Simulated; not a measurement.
A 4-atom cell of AlGaN2 (P3m1) from a materials database, relaxed with r2SCAN, was run in a plane-wave code under altered settings. All numbers are computed, without spin polarisation but where a row says otherwise.

```xyz
4
Lattice="3.1434 0.0000 0.0000 -1.5717 2.7223 0.0000 0.0000 0.0000 5.0930" Properties=species:S:1:pos:R:3 pbc="T T T"
Al    0.0000    0.0000    5.0896
Ga    1.5717    0.9074    2.5329
N     1.5717    0.9074    0.5713
N     0.0000    0.0000    3.1962
```

The base run's other keys:
```yaml
kpoints:
  mp_grid: { grid: [6, 6, 2] }
hamiltonian:
  xc: hse06
scf:
  occupations: { method: fixed }
  n_extra_bands: 5
```

It takes 15 iterations with 845 plane waves at 420 eV and 14 k points, and leaves a mean stress of -0.34 GPa. The gap over this mesh is 4.215 eV. It ran on 4 threads of Arm Neoverse N1 (shared host).

Outcomes, with energy and stress as changes against the base:
```
                                 setting    outcome  ΔF (meV/atom)  Δ mean stress (GPa)  gap on the mesh (eV)  iterations  wall time
PBE hybrid, exx coeff 0.4, omega 0.1 1/Å  converged              –                 -3.5                 5.593          17       19 s
                 hamiltonian.xc: lc_wpbe  converged              –                 -4.0                 9.632          17       23 s
                     scf.mixing.ndim: 30  converged            0.0                  0.0                 4.215          15       17 s
```
A dash marks a value that wasn't obtained or can't be compared. Stress is positive in compression. The base took 17 s. The base's mesh is coarse for a hybrid, so its own values aren't converged.

- PBE hybrid, exx coeff 0.4, omega 0.1 1/Å. That is 40 % exact exchange, screened with ω = 0.1 1/Å, against HSE06's 25 % screened at 0.208 1/Å. The mean stress moves by -3.5 GPa and the gap on the mesh by +1.378 eV (to 5.593). Totals of different functionals aren't comparable. The program warns that on this mesh the truncation of the exchange isn't bounded, so part of the change can be an error of the mesh.
- hamiltonian.xc: lc_wpbe. The mean stress moves by -4.0 GPa and the gap on the mesh by +5.417 eV (to 9.632). It's another functional on the same cell, so totals aren't comparable.

Within 1 meV an atom, 0.1 GPa and 0.005 eV of the base stay: scf.mixing.ndim: 30.

The program warns that its thresholds are loose for a hybrid's stress.

The meshes of the hybrids are coarse, so their gaps aren't converged to the digits shown.
